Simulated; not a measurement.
Input of a run:

File input.yaml:

```yaml
crystal:
  lattice:
    - [4.82861247, 0.0, 0.0]
    - [0.0, 4.82861247, 0.0]
    - [0.0, 0.0, 4.82861247]
  atoms:
    - { symbol: Mg, position: [0.0, 0.0, 0.0] }
    - { symbol: Mg, position: [0.5, 0.0, 0.5] }
    - { symbol: Mg, position: [0.5, 0.5, 0.0] }
    - { symbol: Mg, position: [0.0, 0.5, 0.5] }
    - { symbol: O, position: [0.58942444, 0.91057556, 0.08942444] }
    - { symbol: O, position: [0.91057556, 0.08942444, 0.58942444] }
    - { symbol: O, position: [0.08942444, 0.58942444, 0.91057556] }
    - { symbol: O, position: [0.41057556, 0.41057556, 0.41057556] }
    - { symbol: O, position: [0.58942444, 0.58942444, 0.58942444] }
    - { symbol: O, position: [0.91057556, 0.41057556, 0.08942444] }
    - { symbol: O, position: [0.08942444, 0.91057556, 0.41057556] }
    - { symbol: O, position: [0.41057556, 0.08942444, 0.91057556] }
kpoints:
  mp_grid: { grid: [6, 6, 6] }
scf:
  occupations: { method: fermi_dirac, width: 0.05 }
hamiltonian:
  xc: pbesol
  pseudopotentials: { kind: all_electron, lapw: { basis_error: 0.001 } }
output:
  forces: true
  stress: true
  eigenvalues: true
  populations: true
```

Potentials or basis: all-electron LAPW, scalar-relativistic.

Launch:

```console
$ dft run input.yaml --threads 8 --pin off --max-ram 24576MiB --backend cpu --events-out ev --progress --plain --runs-dir out
```

Problem. Predict the band gap on the k mesh.

Solution. 3.88 eV, indirect (least direct gap 4.00 eV).

Problem. Predict the Loewdin charges.

Solution. Mg +1.57; O -0.71 e.

Problem. Predict the largest force.

Solution. 0.351 eV/Å.

Forces on the atoms (eV/Å):
```
Mg   0.000  0.000  0.000
Mg   0.000  0.000  0.000
Mg   0.000  0.000  0.000
Mg   0.000  0.000  0.000
O   -0.203  0.203 -0.203
O    0.203 -0.203 -0.203
O   -0.203 -0.203  0.203
O    0.203  0.203  0.203
O   -0.203 -0.203 -0.203
O    0.203  0.203 -0.203
O   -0.203  0.203  0.203
O    0.203 -0.203  0.203
```

A k mesh can miss the band edges.

Cost: the PBEsol single point behind this (12 atoms in its input) took 14 s on 8 threads of Intel Xeon Platinum 8488C (Sapphire Rapids), with a peak memory of 1.4 GiB. The host was shared, so the time is rough. The program was a development build.
